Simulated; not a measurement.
The system is In2Ag.

```
CELL_PARAMETERS angstrom
-3.43450 3.43450 2.80200
3.43450 -3.43450 2.80200
3.43450 3.43450 -2.80200
ATOMIC_POSITIONS crystal
In 0.34200 0.15800 0.50000
In 0.84200 0.34200 0.18400
In 0.65800 0.84200 0.50000
In 0.15800 0.65800 0.81600
Ag 0.25000 0.25000 0.00000
Ag 0.75000 0.75000 0.00000
```

- Program: an electronic-structure code
- Task: relaxation of cell and atoms
- Functional: LDA
- Potentials or basis: built-in PAW
- Cutoff: 420 eV (not typed: the program's choice for these potentials)
- k mesh: 6 × 6 × 6
- Occupations: fermi-dirac, width 0.05 eV
- Spin: no spin polarisation

At the start: volume 22.03 Å³/atom.

**Question.** How do energy, volume and symmetry change on relaxing?

**Answer.** It ends after 5 steps and the volume is 20.88 Å³/atom (-5.2 %); space group I4/mcm (No. 140, to 0.05 Å).

Step by step:
| step | energy change (eV) | largest force (eV/Å) | volume (Å³) |
| --- | --- | --- | --- |
| 1 | 0.0000 | 0.1229 | 132.21 |
| 2 | -0.0577 | 0.1261 | 121.57 |
| 3 | -0.0879 | 0.0335 | 125.87 |
| 4 | -0.0890 | 0.0070 | 125.28 |
| 5 | -0.0879 | 0.0069 | 125.28 |

Final structure:
```yaml
crystal:
  lattice:
    - [-3.37858, 3.37858, 2.74389]
    - [3.37858, -3.37858, 2.74389]
    - [3.37858, 3.37858, -2.74389]
  atoms:
    - { symbol: In, position: [0.34568, 0.15432, 0.50000] }
    - { symbol: In, position: [0.84568, 0.34568, 0.19136] }
    - { symbol: In, position: [0.65432, 0.84568, 0.50000] }
    - { symbol: In, position: [0.15432, 0.65432, 0.80864] }
    - { symbol: Ag, position: [0.25000, 0.25000, 0.00000] }
    - { symbol: Ag, position: [0.75000, 0.75000, 0.00000] }
```

Caveat: the plane-wave basis is chosen anew once the cell has moved, so the energies of steps on either side of that aren't comparable; the PAW data sets come from PBE, with cores solved anew for the run's functional, which leaves a small shift of forces and pressure.

A run of the LDA cell relaxation behind this (6 atoms in its input) needed 32 s on 2 threads of Arm Neoverse V2, with a peak memory of 0.5 GiB. The command was `dft run input.yaml --threads 2 --pin off --max-ram 5632MiB --backend cpu --events-out ev --progress --plain --runs-dir out`. The host was shared, and the program was a development build.
